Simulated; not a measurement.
# NdSe2 (P4/nmm): reference runs

How does NdSe2 come out in PBE? The cell is run as given and disturbed.

Program: an electronic-structure code. These are calculated values, not measurements. Logs are shortened: lines on timing, memory, paths and dates and some standing lists are left out, and cuts for length are marked.

### Step 1. The crystal as given

Symmetry: P4/nmm, No. 129, tetragonal system. Conventional cell: a = 4.157 Å, b = 4.157 Å, c = 8.593 Å, α = 90.00°, β = 90.00°, γ = 90.00°. Nd (site symmetry 4mm) is surrounded by 9 Se at 3.05 to 3.14 Å. Se (site symmetry 4mm) is surrounded by 5 Nd at 3.05 to 3.08 Å. Se (site symmetry -4m2) is surrounded by 4 Se at 2.94 Å and 4 Nd at 3.14 Å.

The cell comes from a database or a generator and needn't be the stable form of this composition.

### Step 2. Single point, PBE, collinear spin, ferromagnetic start

Input file input.yaml:

```yaml
crystal:
  lattice:
    - [4.1566671, 0.0, 0.0]
    - [0.0, 4.1566671, 0.0]
    - [0.0, 0.0, 8.59263766]
  atoms:
    - { symbol: Nd, position: [0.5, 0.0, 0.27380509], spin: 3.0 }
    - { symbol: Nd, position: [0.0, 0.5, 0.72619491], spin: 3.0 }
    - { symbol: Se, position: [0.5, 0.0, 0.63214417] }
    - { symbol: Se, position: [0.0, 0.5, 0.36785583] }
    - { symbol: Se, position: [0.5, 0.5, 0.0] }
    - { symbol: Se, position: [0.0, 0.0, 0.0] }
hamiltonian:
  xc: pbe
  pseudopotentials: { kind: paw }
magnetization:
  spin_polarized: true
kpoints:
  mp_grid: { grid: [7, 7, 3] }
scf:
  occupations: { method: fermi_dirac, width: 0.05 }
output:
  forces: true
  stress: true
  eigenvalues: true
```

Potentials or basis: built-in PAW.

Run with:

```console
$ dft run input.yaml --threads 2 --pin off --max-ram 5120MiB --backend cpu --events-out ev --progress --plain --runs-dir out
```

Output:

```text
Warning: where this run starts from atoms, the 4f shell of Nd (site 0, from 0) starts with a moment of 3.13 μB, by Hund's first rule and in the place of the 3.00 μB that the deck gives it, the electrons of either spin spread evenly over its orbitals. The first iterations hold it so, then one of them chooses the order of the orbitals in the run's own bands; that SCF has its whole band count from the start. From atoms the spins of two such shells start parallel, and a state with them opposed can lie lower; the other sense is tried behind the close alone, where the run goes by scf.lower_state_search: standard or full and nothing bars that. To start from spheres of the given moment, with no order chosen, type scf.initial_density.shell_occupations: []
Warning: where this run starts from atoms, the 4f shell of Nd (site 1, from 0) starts with a moment of 3.13 μB, by Hund's first rule and in the place of the 3.00 μB that the deck gives it, the electrons of either spin spread evenly over its orbitals. The first iterations hold it so, then one of them chooses the order of the orbitals in the run's own bands; that SCF has its whole band count from the start. From atoms the spins of two such shells start parallel, and a state with them opposed can lie lower; the other sense is tried behind the close alone, where the run goes by scf.lower_state_search: standard or full and nothing bars that. To start from spheres of the given moment, with no order chosen, type scf.initial_density.shell_occupations: []
Warning: RAYON_NUM_THREADS=2 ignored (pool sized by the plan → 2); use --threads N
band count auto-derived: 62 (N_el = 92.0; filled up to band 46; 59 by the electrons, moments and atoms)
Engine: dft, x86_64-unknown-linux-gnu
Pseudopotentials: kind: paw
Pseudopotential: Nd, paw, valence charge 14, recommended cutoff 420 eV (normal), Nd.paw
Pseudopotential: Se, paw, valence charge 16, recommended cutoff 420 eV (normal), Se.paw
Functional definition: PBE
  parameter kappa = 0.804
  parameter beta = 0.06672455060314922
  exchange = pbe_x(kappa = kappa, mu = beta*pi^2/3)
  correlation = pbe_c(beta = beta)
Crystal: 6 atoms, lattice volume = 148.463 Å³
Basis set: ecut = 420 eV, 2845 PW (Γ), exchange–correlation on 60×60×120 points (8 copies of the dense FFT grid, shifted against one another)
Bands: 62, of which v1, the nominal top of the filled ones, is band 46 counted from 1 (45 counted from 0)
Symmetry: 16 space group operations
Space group: P4/nmm (ITA 129), of the structure as read, at distance tolerance 5.3e-5 Å
Magnetic group: BNS 129.411 (UNI 1071), of the structure as read, at distance tolerance 5.3e-5 Å
k-points: 20 of 147
Non-local potential: Nd, projectors of the file, l = 0: 3, l = 1: 2, l = 2: 2, l = 3: 3
Non-local potential: Se, projectors of the file, l = 0: 2, l = 1: 2, l = 2: 3, l = 3: 1
PAW form: soft (Blöchl's): semilocal exchange-correlation on the pseudo side does not see the compensation charge
PAW one-centre angular grid: Nd, 590 points (default); XC on 64 Gauss nodes
PAW one-centre angular grid: Se, 590 points (default); XC on 64 Gauss nodes
Initial density: superposition of atomic densities (chi_scale 0.1, normalization cell, long waves kept (reshape's long-wave potential 0.25 eV rms))
Initial wavefunctions: pseudopotential atomic-orbital guess
Functional: x = pbe(κ = 0.804, μ = 0.2195149727645171), c = pbe(β = 0.06672455060314922)
SCF iter   1: F=—  HF=-36589.856427 eV  |F-HF|=—  |Δ(HF+E_count)|=         —  Δρ=7.99e-2 (↑7.99e-2 ↓5.16e-2)  dr2=5.60e1  dr2_m=3.08e0  M=7.161 μB ∫|m|=7.566 μB  β_m=0.30  ethr=3.10e-3  ⟨swp⟩=5.8  Hψ=8271  notcnv=0  defer=60
preconditioner: auto → Kerker (q_TF=auto, 2.519 Å⁻¹)  [metal: Δε(μ)=0.002 eV  Ē_g=9.025 eV  σ=0.050 eV  W_gap=0.01  n_scr=38 (ndim 8)  ℏωp=21.1 eV  f_vac=0.000  D(μ)=45.05/eV (n_scr^D=1008)]
spin=Collinear: Kerker preconditioning applied to the charge; magnetization (m = ρ↑ − ρ↓) channel mixes plain (no charge-response kernel on spin).
SCF iter   2: F=—  HF=-36564.330587 eV  |F-HF|=—  |Δ(HF+E_count)|=    2.55e1  Δρ=5.03e-2 (↑5.03e-2 ↓3.40e-2)  dr2=2.51e1  dr2_m=1.28e0  M=6.916 μB ∫|m|=7.349 μB  β_m=0.52  ethr=3.10e-3  ⟨swp⟩=3.0  Hψ=4737  notcnv=0  defer=167
SCF iter   3: F=—  HF=-36548.042591 eV  |F-HF|=—  |Δ(HF+E_count)|=    1.63e1  Δρ=1.22e-2 (↑1.22e-2 ↓1.01e-2)  dr2=4.09e0  dr2_m=2.43e-2  M=6.634 μB ∫|m|=7.275 μB  β_m=0.58  ethr=3.10e-3  ⟨swp⟩=4.3  Hψ=5246  notcnv=0  defer=97
SCF iter   4: F=—  HF=-36547.276771 eV  |F-HF|=—  |Δ(HF+E_count)|=   7.66e-1  Δρ=7.54e-3 (↑7.54e-3 ↓6.47e-3)  dr2=6.28e-1  dr2_m=3.34e-2  M=6.412 μB ∫|m|=7.251 μB  β_m=0.79  ethr=3.10e-3  ⟨swp⟩=4.0  Hψ=3953  notcnv=0  defer=212
SCF iter   5: F=—  HF=-36547.398833 eV  |F-HF|=—  |Δ(HF+E_count)|=   1.22e-1  Δρ=5.29e-3 (↑5.29e-3 ↓1.95e-3)  dr2=1.19e-1  dr2_m=5.21e-3  M=6.244 μB ∫|m|=7.108 μB  β_m=0.84  ethr=6.83e-4  ⟨swp⟩=4.4  Hψ=3967  notcnv=0  defer=199
SCF iter   6: F=—  HF=-36547.040237 eV  |F-HF|=—  |Δ(HF+E_count)|=         —  Δρ=1.52e-3 (↑1.37e-3 ↓1.52e-3)  dr2=1.98e-2  dr2_m=7.77e-4  M=6.222 μB ∫|m|=7.042 μB  β_m=0.84  ethr=1.29e-4  ⟨swp⟩=3.8  Hψ=5287  notcnv=0  defer=174
Mixer restart at iter 6: flushing history
SCF iter   7: F=—  HF=-36547.029628 eV  |F-HF|=—  |Δ(HF+E_count)|=   1.06e-2  Δρ=8.27e-4 (↑8.27e-4 ↓6.88e-4)  dr2=8.54e-3  dr2_m=6.04e-5  M=6.219 μB ∫|m|=7.024 μB  β_m=0.84  ethr=2.15e-5  ⟨swp⟩=2.3  Hψ=5023  notcnv=0  defer=173
SCF iter   8: F=—  HF=-36547.027481 eV  |F-HF|=—  |Δ(HF+E_count)|=         —  Δρ=2.03e-2 (↑2.03e-2 ↓5.29e-4)  dr2=8.44e-2  dr2_m=1.40e-1  M=6.225 μB ∫|m|=6.889 μB  β_m=0.84  ethr=9.28e-6  ⟨swp⟩=2.0  Hψ=4601  notcnv=0  defer=173
Mixer restart at iter 8: flushing history
iteration 8: the lowest order of the open f orbitals that was found in this iteration's bands is taken; the next order that was found lies 315 meV over it there
SCF iter   9: F=—  HF=-36547.874703 eV  |F-HF|=—  |Δ(HF+E_count)|=         —  Δρ=6.30e-3 (↑6.30e-3 ↓8.72e-4)  dr2=5.92e-2  dr2_m=1.29e-2  M=6.123 μB ∫|m|=6.752 μB  β_m=0.84  ethr=9.28e-6  ⟨swp⟩=3.5  Hψ=5198  notcnv=0  defer=173
Mixer restart at iter 9: flushing history
SCF iter  10: F=—  HF=-36547.912583 eV  |F-HF|=—  |Δ(HF+E_count)|=         —  Δρ=1.91e-3 (↑1.91e-3 ↓6.13e-4)  dr2=4.52e-3  dr2_m=1.06e-3  M=6.151 μB ∫|m|=6.748 μB  β_m=0.84  ethr=9.28e-6  ⟨swp⟩=3.2  Hψ=4775  notcnv=0  defer=174
Mixer restart at iter 10: flushing history
SCF iter  11: F=—  HF=-36547.914460 eV  |F-HF|=—  |Δ(HF+E_count)|=   1.88e-3  Δρ=8.63e-4 (↑8.63e-4 ↓2.63e-4)  dr2=2.25e-3  dr2_m=2.88e-4  M=6.145 μB ∫|m|=6.728 μB  β_m=0.74  ethr=4.92e-6  ⟨swp⟩=3.3  Hψ=4443  notcnv=0  defer=174
SCF iter  12: F=—  HF=-36547.912986 eV  |F-HF|=—  |Δ(HF+E_count)|=   1.47e-3  Δρ=4.38e-4 (↑4.38e-4 ↓1.91e-4)  dr2=4.37e-4  dr2_m=5.01e-5  M=6.155 μB ∫|m|=6.736 μB  β_m=0.82  ethr=2.44e-6  ⟨swp⟩=2.4  Hψ=4046  notcnv=0  defer=173
SCF iter  13: F=—  HF=-36547.913809 eV  |F-HF|=—  |Δ(HF+E_count)|=   8.24e-4  Δρ=3.72e-4 (↑3.72e-4 ↓9.44e-5)  dr2=2.73e-4  dr2_m=3.77e-5  M=6.162 μB ∫|m|=6.740 μB  β_m=0.91  ethr=4.76e-7  ⟨swp⟩=2.0  Hψ=4038  notcnv=0  defer=172
SCF iter  14: F=—  HF=-36547.914234 eV  |F-HF|=—  |Δ(HF+E_count)|=   4.25e-4  Δρ=1.64e-4 (↑1.64e-4 ↓5.85e-5)  dr2=1.26e-4  dr2_m=5.91e-6  M=6.168 μB ∫|m|=6.744 μB  β_m=0.83  ethr=2.96e-7  ⟨swp⟩=2.0  Hψ=4695  notcnv=0  defer=172
SCF iter  15: F=—  HF=-36547.914234 eV  |F-HF|=—  |Δ(HF+E_count)|=   4.12e-8  Δρ=6.45e-5 (↑6.45e-5 ↓2.92e-5)  dr2=2.58e-5  dr2_m=5.74e-7  M=6.168 μB ∫|m|=6.744 μB  β_m=0.91  ethr=1.36e-7  ⟨swp⟩=2.0  Hψ=4508  notcnv=0  defer=172
SCF iter  16: F=—  HF=-36547.914334 eV  |F-HF|=—  |Δ(HF+E_count)|=   9.99e-5  Δρ=2.20e-5 (↑2.20e-5 ↓1.94e-5)  dr2=4.46e-6  dr2_m=2.36e-8  M=6.167 μB ∫|m|=6.744 μB  β_m=0.96  ethr=2.80e-8  ⟨swp⟩=2.1  Hψ=3607  notcnv=0  defer=172
SCF iter  17: F=—  HF=-36547.914337 eV  |F-HF|=—  |Δ(HF+E_count)|=   2.17e-6  Δρ=1.22e-5 (↑1.22e-5 ↓1.10e-5)  dr2=1.47e-6  dr2_m=5.22e-9  M=6.167 μB ∫|m|=6.744 μB  β_m=0.98  ethr=4.84e-9  ⟨swp⟩=2.0  Hψ=2828  notcnv=0  defer=172
SCF iter  18: F=—  HF=-36547.914337 eV  |F-HF|=—  |Δ(HF+E_count)|=   5.48e-7  Δρ=2.78e-6 (↑2.78e-6 ↓2.44e-6)  dr2=8.12e-8  dr2_m=6.19e-10  M=6.167 μB ∫|m|=6.744 μB  β_m=0.91  ethr=1.60e-9  ⟨swp⟩=2.1  Hψ=3194  notcnv=0  defer=172
SCF iter  19: F=-36547.914337 eV  HF=-36547.914337 eV  |F-HF|=5.86e-8  |Δ(HF+E_count)|=   9.14e-9  Δρ=2.42e-6 (↑2.42e-6 ↓1.49e-6)  dr2=5.91e-8  dr2_m=1.87e-9  M=6.167 μB ∫|m|=6.744 μB  ethr=8.83e-11  ⟨swp⟩=8.7  Hψ=11769  notcnv=0
SCF 1 converged in 19 iterations: F = -36547.914337 eV  dr2 = 5.91e-8
SCF converged after 19 iterations
Magnetization: 6.1670 μB (49.0835 up, 42.9165 down)
Absolute magnetization: 6.7304 μB (∫|ρ↑−ρ↓|, with the PAW one-centre terms)
Spin contamination: 0.1129 ħ² per cell (⟨S²⟩ above its minimum at these occupations)
Per-site moments (μB) at R_I (Å): [(3.141923195310626, 1.2574172824679917), (3.1419231953106244, 1.2574172824679917), (-0.08926603545914712, 1.2574172824679917), (-0.08926603545914791, 1.2574172824679917), (-0.03574300294345431, 1.212423091087321), (-0.03574300294345445, 1.212423091087321)]
Free energy (F): -36547.914337 eV
Harris-Foulkes:  -36547.914337 eV  (|F-HF|=5.86e-8)
Internal energy: -36547.877907 eV  (E = F + TS)
E sigma→0 (E₀):  -36547.896122 eV
Entropy (-TS):   -0.036430 eV (-6.072 meV/atom)
Fermi energy:    11.225162 eV
--- Per-component energies (eV) ---
  E_band       = -1386.410162
  E_kinetic    = 1191.003279
  E_local      = -10539.339165  (includes V_loc(G=0)·N_el)
  E_nonlocal   = -2283.780849
  E_hartree    = 5152.067568
  E_xc         = -867.393624
  E_vxc        = -879.776683  (∫ρ·V_xc dr)
  E_paw        = -19253.028099  (= ΣΔE_a)
  E_vpaw       = 821.351032  (= ΣTr[D̂ρ^β])
  E_aug_tail   = -0.002378  (compensation charges beyond the density's cutoff)
  E_ewald      = -9947.404639
  E_smearing   = -0.036430  (= −TS)
  E_closure    = -0.000000  (closes the sum)
  Σ components = -36547.914337   (vs F -36547.914337, Δ=0.00e0)
--- Forces (eV/Å), atoms counted from 1 ---
  atom   1  Nd    -0.00000000     0.00000000     0.35436835
  atom   2  Nd     0.00000000     0.00000000    -0.35436835
  atom   3  Se     0.00000000     0.00000000     0.11931298
  atom   4  Se    -0.00000000     0.00000000    -0.11931298
  atom   5  Se    -0.00000000     0.00000000    -0.00000000
  atom   6  Se     0.00000000     0.00000000     0.00000000
  max |Σ_I F_I| component: 1.73e-18 eV/Å
--- Stress (GPa, compression-positive) ---
       -0.818767      -0.000000       0.000000
       -0.000000      -0.818767      -0.000000
        0.000000      -0.000000       0.155322
  P = ⅓ Tr σ = -0.4941 GPa (-4.941 kbar)
--- Band table (eV; the first three rows and the last of 40) ---
  k-point 0 ↑: bands = ["-36.8476", "-36.8424", "-36.8342", "-36.8236", "-36.7300", "-36.7300", "-36.7261", "-36.7261", "-36.6931", "-36.6845", "-35.5672", "-35.5668", "-35.5620", "-35.5618", "-35.5515", "-35.5515", "-35.5510", "-35.5510", "-35.5501", "-35.5497", "-26.0553", "-26.0517", "-7.4887", "-7.2662", "-7.1731", "-7.1731", "-7.1550", "-7.1550", "-3.1721", "-1.0898", "-0.7289", "0.0974", "6.7496", "6.8989", "6.8989", "8.0121", "9.0875", "9.1275", "9.1275", "10.0623", "10.0623", "10.5442", "10.5683", "10.6210", "10.6210", "10.7724", "10.7724", "10.7894", "11.2751", "11.4749", "11.4825", "11.4825", "11.5242", "11.7475", "11.8985", "11.8985", "11.9189", "12.4389", "12.4389", "13.4317", "14.1004", "14.1632"]
  k-point 1 ↑: bands = ["-36.8476", "-36.8424", "-36.8342", "-36.8236", "-36.7300", "-36.7300", "-36.7262", "-36.7262", "-36.6931", "-36.6845", "-35.5672", "-35.5668", "-35.5620", "-35.5618", "-35.5515", "-35.5515", "-35.5510", "-35.5510", "-35.5501", "-35.5497", "-26.0548", "-26.0522", "-7.4380", "-7.3247", "-7.1698", "-7.1698", "-7.1584", "-7.1584", "-3.1152", "-1.2151", "-0.6755", "0.0975", "6.7975", "6.9025", "6.9025", "8.3851", "9.0582", "9.1035", "9.1035", "9.9870", "10.0967", "10.0967", "10.5488", "10.5634", "10.6374", "10.6374", "10.7384", "10.7384", "11.2930", "11.4655", "11.4655", "11.4958", "11.5488", "11.7460", "11.9053", "11.9053", "12.0549", "12.5056", "12.5056", "13.7587", "13.9346", "14.2332"]
  k-point 2 ↑: bands = ["-36.8464", "-36.8419", "-36.8345", "-36.8248", "-36.7298", "-36.7298", "-36.7264", "-36.7263", "-36.6927", "-36.6849", "-35.5672", "-35.5668", "-35.5619", "-35.5617", "-35.5514", "-35.5514", "-35.5510", "-35.5510", "-35.5500", "-35.5497", "-26.0532", "-26.0500", "-7.4656", "-7.2670", "-7.2305", "-7.2189", "-7.1662", "-7.1498", "-3.0404", "-1.0114", "-0.6586", "-0.1376", "6.6823", "7.0527", "7.1103", "8.1142", "8.9049", "8.9423", "9.0427", "9.7549", "9.8170", "10.5433", "10.5798", "10.5825", "10.5886", "10.6145", "10.7498", "10.7761", "11.2458", "11.3736", "11.4747", "11.5754", "11.5755", "11.7002", "11.7670", "11.9164", "11.9688", "12.0232", "12.3401", "13.6065", "13.7291", "14.1751"]
  k-point 19 ↓: bands = ["-36.8425", "-36.8421", "-36.8410", "-36.8398", "-36.7372", "-36.7370", "-36.7328", "-36.7326", "-36.6964", "-36.6960", "-35.5786", "-35.5786", "-35.5732", "-35.5732", "-35.5657", "-35.5657", "-35.5651", "-35.5651", "-35.5648", "-35.5647", "-24.6185", "-24.6184", "-6.3652", "-6.3471", "-6.3257", "-6.3080", "-6.2294", "-6.2214", "-1.6479", "-1.4834", "-0.8334", "-0.8108", "5.4412", "5.6696", "7.8553", "7.9418", "8.2121", "8.3907", "9.3014", "9.3635", "9.5383", "9.7321", "12.6634", "12.7622", "12.8306", "12.8472", "12.9119", "12.9193", "12.9276", "12.9318", "13.3250", "13.4405", "13.4679", "13.5269", "13.5425", "13.5820", "13.6058", "13.7641", "14.9038", "14.9778", "15.2411", "15.2780"]
```

It took 39 s on 2 threads of AMD EPYC 7B13 (Zen 3), shared host; peak memory 0.63 GiB.

Results:

```
Free energy            : -36547.9143 eV
Pressure               : -0.5 GPa
Band gap on the k mesh : none (metal or under the smearing width)
Net moment             : 6.17 μB per cell
Absolute moment        : 6.73 μB per cell
Site moments           : Nd +3.14; Se -0.09, -0.04 μB
```

Stress tensor (GPa, compression positive):
```
-0.82  0.00  0.00
 0.00 -0.82  0.00
 0.00  0.00  0.16
```

Caveat: the magnetic or orbital state may not be the lowest; spin-orbit coupling is left out, which moves the levels of the heavy elements; without U or exact exchange the f levels are misplaced, which can close gaps and shift moments and volumes. With open d or f shells a metallic result of PBE can be an artefact of self-interaction; +U or a hybrid may open a gap.

[end of part 1 of 2]
